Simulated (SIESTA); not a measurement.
Crystal: CaH2O2 (Portlandite).

```
Ca O H
1.0
     3.58900    0.00000    0.00000
    -1.79450    3.10817    0.00000
     0.00000    0.00000    4.91100
Ca O H
1 2 2
Direct
  0.00000 0.00000 0.00000
  0.66667 0.33333 0.23410
  0.33333 0.66667 0.76590
  0.66667 0.33333 0.42850
  0.33333 0.66667 0.57150
```

Base run:

| Item | Value |
| --- | --- |
| Program | SIESTA 5.4.2 |
| Functional | vdW-DF-cx |
| Potentials or basis | PseudoDojo 0.4 standard (PBE files) |
| Basis | DZP (energy shift 0.003 Ry; two zetas on semicore shells; d shell added on Ca) |
| Grid cutoff | 800 Ry |
| Energy shift | 0.003 Ry |
| k mesh | 9 × 9 × 6 |
| Occupations | fermi-dirac, width 0.05 eV |
| Spin | no spin polarisation |

Its results: band gap on the k mesh 4.28 eV, direct; pressure 2.2 GPa; largest force 1.687 eV/Å.

Problem. The run is repeated on the same cell with these changes: functional from vdW-DF-cx to BLYP. What comes out?

Solution. Band gap on the k mesh 4.37 eV, direct; pressure 5.7 GPa; largest force 1.456 eV/Å.

Caveats: the potentials were made for another functional, which shifts forces and pressure; the basis of atomic orbitals isn't converged, which shifts pressures, moduli and gaps.

Wall-clock times with 5 atoms in the input: BLYP band structure, 3.1 min; vdW-DF-cx band structure, 5 min. They ran on one thread of Intel Xeon at 2.5 GHz (Skylake/Cascade Lake). Launch command of the longer: `siesta CaH2O2.fdf > CaH2O2.out 2>&1`. Each time covers all that its run computed. The hosts were shared, so the times are rough.
